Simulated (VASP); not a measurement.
Write the native input for VASP 6.6.1 that does the following.

```yaml
Task: band structure
Functional: PBE0
Potentials_or_basis: VASP PAW PBE potentials, release 64 (Ga_d, P)
Cutoff: 520 eV
k_mesh: 6 × 6 × 4
Occupations: gaussian, width 0.02 eV
Spin: no spin polarisation
Grid_for_exact_exchange_PRECFOCK: Fast
Exchange_at_q_=_0: truncated
Further_INCAR_settings: ALGO = Normal; EDIFF = 1e-06; NBANDS = 26
```

Crystal: GaP.

```xyz
4
Lattice="3.8417 0.0000 0.0000 -1.9209 3.3270 0.0000 0.0000 0.0000 6.3329" Properties=species:S:1:pos:R:3 pbc="T T T"
Ga    0.0000    2.2180    0.0003
Ga    1.9209    1.1090    3.1668
P     0.0000    2.2180    2.3682
P     1.9209    1.1090    5.5346
```

Measurements of this composition are mostly on another form, of space group No. 216.

One way to write it, as run:

POSCAR

```
GaP
1.0
    3.8417188846      0.0000000000      0.0000000000
   -1.9208594423      3.3270261483      0.0000000000
    0.0000000000      0.0000000000      6.3329327300
Ga P
2 2
Direct
    0.3333333333      0.6666666667      0.0000544900
    0.6666666667      0.3333333333      0.5000544900
    0.3333333333      0.6666666667      0.3739455100
    0.6666666667      0.3333333333      0.8739455100
```

INCAR.step1

```
PREC = Accurate ; ENCUT = 520
EDIFF = 1E-5 ; ISMEAR = 0
SIGMA = 0.02 ; LREAL = False
LASPH = True ; NELM = 60
ALGO = Normal ; ISIF = 2
LWAVE = True ; LCHARG = False
NBANDS = 26 ; GGA = PE
```

INCAR.step2

```
PREC = Accurate ; ENCUT = 520
EDIFF = 1E-6 ; ISMEAR = 0
SIGMA = 0.02 ; LREAL = False
LASPH = True ; NELM = 60
ALGO = Normal ; ISIF = 2
LWAVE = False ; LCHARG = False
GGA = PE ; LHFCALC = True
AEXX = 0.25 ; PRECFOCK = Fast
NBANDS = 26 ; ISTART = 1
HFRCUT = -1
```

KPOINTS

```
Automatic mesh
0
Gamma
  6 6 4
```

KPOINTS_OPT

```
path GMKGALHA,LM,KH
12
line-mode
reciprocal
 0.0000000000  0.0000000000  0.0000000000  G
 0.5000000000  0.0000000000  0.0000000000  M

 0.5000000000  0.0000000000  0.0000000000  M
 0.3333333333  0.3333333333  0.0000000000  K

 0.3333333333  0.3333333333  0.0000000000  K
 0.0000000000  0.0000000000  0.0000000000  G

 0.0000000000  0.0000000000  0.0000000000  G
 0.0000000000  0.0000000000  0.5000000000  A

 0.0000000000  0.0000000000  0.5000000000  A
 0.5000000000  0.0000000000  0.5000000000  L

 0.5000000000  0.0000000000  0.5000000000  L
 0.3333333333  0.3333333333  0.5000000000  H

 0.3333333333  0.3333333333  0.5000000000  H
 0.0000000000  0.0000000000  0.5000000000  A

 0.5000000000  0.0000000000  0.5000000000  L
 0.5000000000  0.0000000000  0.0000000000  M

 0.3333333333  0.3333333333  0.0000000000  K
 0.3333333333  0.3333333333  0.5000000000  H
```

Potentials or basis: VASP PAW PBE potentials, release 64 (Ga_d, P).

The run is started by

```sh
$ cat potpaw_PBE.64/Ga_d/POTCAR potpaw_PBE.64/P/POTCAR > POTCAR
$ cp INCAR.step1 INCAR
$ mpirun -np 1 vasp_std > vasp.out
$ cp INCAR.step2 INCAR
$ mpirun -np 1 vasp_std > vasp.out
```

Results of the run:

The pressure is 0.3 GPa. The largest force is 0.004 eV/Å and the band gap on the k mesh is 2.85 eV, direct. The band gap along the path is 2.85 eV, direct.

Caveat: the PAW data sets were made with another functional, which shifts forces and pressure a little.

It took 3.2 h on 1 thread of Intel(R) Xeon(R) 6975P-C (Granite Rapids), with other jobs on the host, peak memory 0.35 GiB.
